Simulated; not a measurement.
ZrO₂ under strains and displacements

All numbers below come from an electronic-structure code, DFT PBE, scalar-relativistic, plane waves, PAW.

Plane waves to 420 eV, a k mesh through Γ of 8×8×8 on the computed 3-atom cell and Gaussian smearing (0.02 eV); no spin polarisation.

Reference cell:

```
Zr O
1.0
     0.00000    2.53500    2.53500
     2.53500    0.00000    2.53500
     2.53500    2.53500    0.00000
Zr O
1 2
Direct
  0.00000 0.00000 0.00000
  0.25000 0.25000 0.25000
  0.75000 0.75000 0.75000
```

Each variant moves atoms of this cell by the vectors given, if any (Å), and then applies a symmetric strain (tensor components, Cartesian axes). The reference cell isn't relaxed at this level. Energies are per atom at zero smearing, counted from the lowest variant. Pressure is positive in compression.

1. strain (xx yy zz yz xz xy, %) -3.31 -3.31 -3.31 0.00 0.00 0.00
2. strain (xx yy zz yz xz xy, %) 6.32 6.32 0.32 0.00 0.00 0.00; moves: Zr1 (0.000, 0.000, -0.085); O2 (0.000, 0.000, 0.042); O3 (0.000, 0.000, 0.042)
3. strain (xx yy zz yz xz xy, %) 0.92 0.92 0.92 0.00 0.00 0.00
4. strain (xx yy zz yz xz xy, %) -2.29 -3.89 -3.22 -2.00 0.92 -0.51; moves: Zr1 (0.022, 0.005, 0.000); O2 (-0.025, -0.024, 0.018); O3 (0.004, 0.019, -0.018)
5. no strain; moves: O3 (0.090, 0.000, 0.000)
6. strain (xx yy zz yz xz xy, %) -2.24 -2.24 -2.24 0.00 0.00 0.00
7. strain (xx yy zz yz xz xy, %) -3.60 -3.60 -3.60 0.00 0.00 0.00

```tsv
result	ΔE (meV/atom)	P (GPa)	largest force (eV/Å)	gap on mesh (eV)
A	0.0	-0.10	0.00	3.32
B	21.1	7.42	0.99	3.38
C	147.9	39.51	0.00	3.66
D	109.7	-17.75	0.18	2.48
E	79.6	27.39	0.00	3.58
F	159.0	38.73	1.11	3.50
G	171.1	43.18	0.00	3.68
```

Which variant gave which result?

A is 3, B is 5, C is 1, D is 2, E is 6, F is 4, G is 7. The pressure falls as the cell grows: from the smallest volume to the largest the variants are 7, 1, 4, 6, 5, 3, 2.

This fluorite-type form isn't the usual stable structure of the compound.

Run times: 7 timed runs behind this (PBE single point; inputs of 3 atoms) took 2.4 to 22 s of wall time each (median 2.6 s), on one thread (processor not recorded). Launch command: `dft run input.yaml --threads 1 --pin off --max-ram 1331MiB --backend cpu --events-out ev --progress --plain --runs-dir out`. The program was a development build.
